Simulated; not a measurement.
Crystal: SrCu2As2.

```xyz
5
Lattice="-2.0928 2.0928 5.4109 2.0928 -2.0928 5.4109 2.0928 2.0928 -5.4109" Properties=species:S:1:pos:R:3 pbc="T T T"
Sr    0.0000    0.0000    0.0000
As    0.0000    0.0000    4.0070
As    0.0000    0.0000    6.8149
Cu    0.0000    2.0928    2.7055
Cu    2.0928    0.0000    2.7055
```

The cell is a database's computed one.

| Property | Result |
| --- | --- |
| Program | unnamed code |
| Task | relaxation of cell and atoms |
| Functional | revPBE |
| Potentials or basis | built-in PAW |
| Cutoff | 420 eV (not typed: the program's choice for these potentials) |
| k mesh | 7 × 7 × 7 |
| Occupations | fermi-dirac, width 0.05 eV |
| Spin | no spin polarisation |

At the start: volume 18.96 Å³/atom.

Task: Where does the relaxation end?

Result: It ends after 7 steps and the volume is 20.00 Å³/atom (+5.5 %); space group I4/mmm (No. 139, to 0.05 Å).

The path:
| step | energy change (eV) | largest force (eV/Å) | volume (Å³) |
| --- | --- | --- | --- |
| 1 | 0.0000 | 0.2206 | 94.79 |
| 2 | -0.0555 | 0.1723 | 99.45 |
| 3 | -0.0612 | 0.0438 | 99.94 |
| 4 | -0.0621 | 0.0112 | 99.98 |
| 5 | -0.0622 | 0.0036 | 99.96 |
| 6 | -0.0622 | 0.0002 | 99.98 |
| 7 | -0.0636 | 0.0005 | 99.98 |

Final structure:
```
Sr As Cu
1.0
    -2.10841    2.10841    5.62280
     2.10841   -2.10841    5.62280
     2.10841    2.10841   -5.62280
Sr As Cu
1 2 2
Cartesian
  0.0000 0.0000 0.0000
  0.0000 0.0000 4.1626
  0.0000 0.0000 7.0830
  0.0000 2.1084 2.8114
  2.1084 0.0000 2.8114
```

Caveat: the plane-wave basis is chosen anew once the cell has moved, so the energies of steps on either side of that aren't comparable; the PAW data sets come from PBE, with cores solved anew for the run's functional, which leaves a small shift of forces and pressure.

Run time: the revPBE cell relaxation behind this (5 atoms in its input) took 52 s of wall time on 2 threads of Arm Neoverse V1, with a peak memory of 0.49 GiB. The command was `dft run input.yaml --threads 2 --pin off --max-ram 5632MiB --backend cpu --events-out ev --progress --plain --runs-dir out`. The host was shared, and the program was a development build.
